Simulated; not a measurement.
# ZnCo3C: magnetic states

An exercise on one series of results from a longer session: the logs are not shown, and one member is left open.

Method: DFT PBE, scalar-relativistic, plane waves, PAW.

**The starting structure**

It takes space group Pm-3m (No. 221, cubic). Conventional cell: a = 3.727 Å, b = 3.727 Å, c = 3.727 Å, α = 90.00°, β = 90.00°, γ = 90.00°. Around Zn (site symmetry m-3m) lie 12 Co at 2.64 Å. Co (site symmetry 4/mmm) has 2 C at 1.86 Å as nearest neighbours. C (site symmetry m-3m) is surrounded by 6 Co at 1.86 Å.

As a file:

```
CELL_PARAMETERS angstrom
3.72695 0.00000 0.00000
0.00000 3.72695 0.00000
0.00000 0.00000 3.72695
ATOMIC_POSITIONS crystal
Zn 0.00000 0.00000 0.00000
Co 0.00000 0.50000 0.50000
Co 0.50000 0.50000 0.00000
Co 0.50000 0.00000 0.50000
C 0.50000 0.50000 0.50000
```

Source of the structure: the Materials Project (structure only). It is taken as it stands there.

The first run:

Contents of input.yaml:

```yaml
crystal:
  lattice:
    - [3.72695436, 0.0, 0.0]
    - [0.0, 3.72695436, 0.0]
    - [0.0, 0.0, 3.72695436]
  atoms:
    - { symbol: Zn, position: [0.0, 0.0, 0.0] }
    - { symbol: Co, position: [0.0, 0.5, 0.5], spin: 3.0 }
    - { symbol: Co, position: [0.5, 0.5, 0.0], spin: 3.0 }
    - { symbol: Co, position: [0.5, 0.0, 0.5], spin: 3.0 }
    - { symbol: C, position: [0.5, 0.5, 0.5] }
basis:
  ecutwfc: 420
kpoints:
  mp_grid: { grid: [6, 6, 6] }
hamiltonian:
  xc: pbe
scf:
  occupations: { method: gaussian, width: 0.1 }
output:
  forces: true
  stress: true
  eigenvalues: true
  populations: true
magnetization:
  spin_polarized: true
```

The run is started by

```bash
dft run input.yaml --threads 1 --pin off --max-ram 2560MiB --backend cpu --events-out ev --progress --plain --runs-dir out
```

Among the steps run: Quick check of gap, pressure and forces; Base run on a denser mesh; Magnetic start: no spin polarisation; Magnetic start: ferromagnetic; Start: large parallel starting moments; Magnetic start: ferrimagnetic in the cell, signs ++-; Magnetic start: antiferromagnetic, doubled cell, propagation vector (0, 0, 1/2); Start: antiferromagnetic, doubled cell, propagation vector (0, 1/2, 1/2); Magnetic start: antiferromagnetic, doubled cell, propagation vector (1/2, 1/2, 1/2); Magnetic start: small parallel starting moments.

One of the session's tables, all rows but one given; the rest of the session is left out.

It belongs to the step «Which state is lowest». 

| start | energy above the lowest (meV/atom) | pressure (GPa) |
| --- | --- | --- |
| ferromagnetic | 0.00 | 0.9 |
| large parallel starting moments | 0.00 | 0.9 |
| ferrimagnetic in the cell, signs ++- | 0.00 | 0.9 |
| small parallel starting moments | 0.00 | 0.9 |
| antiferromagnetic, doubled cell, propagation vector (0, 0, 1/2) | 5.89 | 1.1 |
| antiferromagnetic, doubled cell, propagation vector (0, 1/2, 1/2) | ? | ? |
| no spin | 8.84 | 0.3 |
| antiferromagnetic, doubled cell, propagation vector (1/2, 1/2, 1/2) | 8.84 | 0.3 |

Estimate the missing values for antiferromagnetic, doubled cell, propagation vector (0, 1/2, 1/2).

**Answer.** energy above the lowest (meV/atom): 8.77; pressure (GPa): 0.4. In the column «energy above the lowest (meV/atom)» it lies between antiferromagnetic, doubled cell, propagation vector (0, 0, 1/2) (5.89) and no spin (8.84).

Caveats from the session: Only these starts were tried, so a lower state is not ruled out. Warnings in the runs' records: seeded moment not kept.

Time and hardware: 10 of the runs behind this (PBE single point; inputs of 5 to 10 atoms) needed 4.7 s to 4.2 min of wall time each (median 20 s), on one thread of Intel Xeon Platinum 8488C (Sapphire Rapids). The hosts were shared, and the program was a development build.
